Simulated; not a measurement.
# LiHg: what symmetry allows forces and stress to be

```yaml
crystal:
  lattice:
    - [3.28700, 0.00000, 0.00000]
    - [0.00000, 3.28700, 0.00000]
    - [0.00000, 0.00000, 3.28700]
  atoms:
    - { symbol: Li, position: [0.00000, 0.00000, 0.02738] }
    - { symbol: Hg, position: [0.50000, 0.50000, 0.50000] }
```

Method: DFT PBEsol, scalar-relativistic, plane waves, PAW.

Settings: cutoff 420 eV, Γ-centred mesh 12×12×12 on the computed 2-atom cell, Gaussian smearing of 0.10 eV; no spin polarisation.

This distorted cell has space group P4mm, with 8 operations.

Problem. Without a calculation: in which directions can each atom feel a force?

Solution. A force must be left unchanged by every operation that keeps its atom in place, so it lies in the space that those operations leave fixed. Atoms that the group maps onto each other feel forces of one size.
```csv
atom,site symmetry,operations at the site,equivalent to atom,allowed force (Cartesian)
Li1,4mm,8,1,"along (0.00, 0.00, 1.00)"
Hg2,4mm,8,2,"along (0.00, 0.00, 1.00)"
```

That leaves 2 independent force components of 6, tied by 1 condition that the forces sum to zero, so 1 remains. A relaxation in this cell that keeps the symmetry moves the atoms in these directions alone.

Problem. And the stress tensor?

Solution. It must be invariant under the point group, which leaves 2 independent components: yz, xz, xy vanish; xx = yy.

Problem. Do the computed values obey this?

Solution. Yes. Forces (eV/Å):
```
Li1  0.000  0.000 -0.152
Hg2  0.000  0.000  0.152
```

Stress (GPa, compression positive, xx yy zz yz xz xy): -0.89 -0.89 -0.98 0.00 0.00 0.00. The program imposes the same operations on density, forces and stress, so this confirms the analysis and is no independent test of the calculation.

Spin–orbit coupling is left out, which can shift energies with elements as heavy as these.

The PBEsol single point behind this (2 atoms in its input) took 17 s of wall time on one thread (processor not recorded). Command: `dft run input.yaml --threads 1 --pin off --max-ram 1331MiB --backend cpu --events-out ev --progress --plain --runs-dir out`. The program was a development build.
